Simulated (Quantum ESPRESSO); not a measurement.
MoS2 in Quantum ESPRESSO: the effect of Hubbard term

MoS2:

```xyz
3
Lattice="1.5800 0.9122 6.1500 -1.5800 0.9122 6.1500 0.0000 -1.8244 6.1500" Properties=species:S:1:pos:R:3 pbc="T T T"
Mo    0.0000    0.0000    0.0000
S     0.0000    0.0000    7.6936
S     0.0000    0.0000    4.6125
```

Measurements of this composition are mostly on another form, of space group No. 194.

Alike in all runs:

```yaml
Program: Quantum ESPRESSO 7.5
Task: single point
Functional: PBEsol
Potentials_or_basis: GBRV 1.5 PBEsol
Cutoff: 612 eV
Density_cutoff: 4898 eV
k_mesh: 10 × 10 × 10
Occupations: fermi-dirac, width 0.05 eV
Spin: no spin polarisation
Hubbard_projectors: ortho-atomic
Mixing_beta: 0.3
Most_SCF_iterations: 120
SCF_threshold: 6e-10 Ry
```

| Hubbard term | gap on the mesh (eV) | pressure (GPa) |
| --- | --- | --- |
| none | 0.91 | 0.0 |
| Mo d U = 1 eV | 0.93 | 0.0 |
| Mo d U = 2 eV | 0.95 | 0.1 |
| Mo d U = 3 eV | 0.98 | 0.1 |
| Mo d U = 4 eV | 0.96 | 0.2 |
| Mo d U = 5 eV | 0.93 | 0.3 |
| Mo d U = 6 eV | 0.89 | 0.5 |
| Mo d U = 8 eV | ? | ? |

**Question.** What does the run with Hubbard term Mo d U = 8 eV give?

**Answer.** gap on the mesh 0.81 eV; pressure 2.7 GPa.

Worked out: A parabola through the other rows of the gap on the mesh, of slope -0.0792 eV per eV there, extrapolates to 0.76 eV, against the run's 0.81. A parabola through the other rows of the pressure, of slope 0.221 GPa per eV there, extrapolates to 0.9 GPa, against the run's 2.7.

A k mesh can miss the band edges.

A gap of «none» marks a metal or a gap under the smearing width.

Wall-clock times with 3 atoms in the input: PBEsol single point, 2.1 min; PBEsol+U single point (7 runs), 2 to 5.2 min each. They ran on 2 MPI ranks of AMD EPYC 7R43 (Zen 3). Launch command of the longest: `OMP_NUM_THREADS=1 mpirun -n 2 pw.x -nk 2 -in pw.in > pw.out`. Each time covers all that its run computed. The hosts were shared with other jobs, which can slow a run.
